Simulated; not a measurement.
## Two states of LiMnO2

```
Mn Li O
1.0
     2.81673    0.00000    0.00000
     0.00000    5.78107    0.00000
     0.00000    0.00000    4.59112
Mn Li O
2 2 4
Cartesian
  0.7042 3.6692 1.1478
  2.1125 2.1118 3.4433
  0.7042 0.7284 1.1478
  2.1125 5.0527 3.4433
  0.7042 0.8325 3.4433
  2.1125 4.9486 1.1478
  0.7042 3.4802 3.4433
  2.1125 2.3009 1.1478
```

Method: r2SCAN, with U_eff = 1.73 eV on Mn d (all-electron-ortho-atomic projectors); PAW, plane waves to 500 eV, 7×3×4 Γ-centred mesh, fermi-dirac occupations (width 0.1 eV), atoms fixed.

State A: Mn1 up, Mn2 down (collinear spin). State B: Mn1 up, Mn2 up (collinear spin).

Q: Which state is lower, and how do they differ?

A: State A is lower by 1.4 meV an atom at zero smearing.

| state | free energy (meV/atom) | largest moment in a small sphere (μB) | net moment (μB/cell) | gap on mesh (eV) | pressure (GPa) | largest force (eV/Å) |
| --- | --- | --- | --- | --- | --- | --- |
| A | 0.0 | 3.30 | 0.00 | 1.44 | -0.8 | 0.22 |
| B | 1.4 | 3.31 | 8.00 | 1.23 | -0.5 | 0.22 |

Origin: a database entry at a rescaled volume. Caveats: an odd or shifted mesh can miss the band edges, so this level's true gap may be smaller.

Of two timed runs behind this (inputs of 8 atoms), the shorter took 1.7 min of wall time and the longer 2.7 min, on one thread (processor not recorded). The program was a development build.
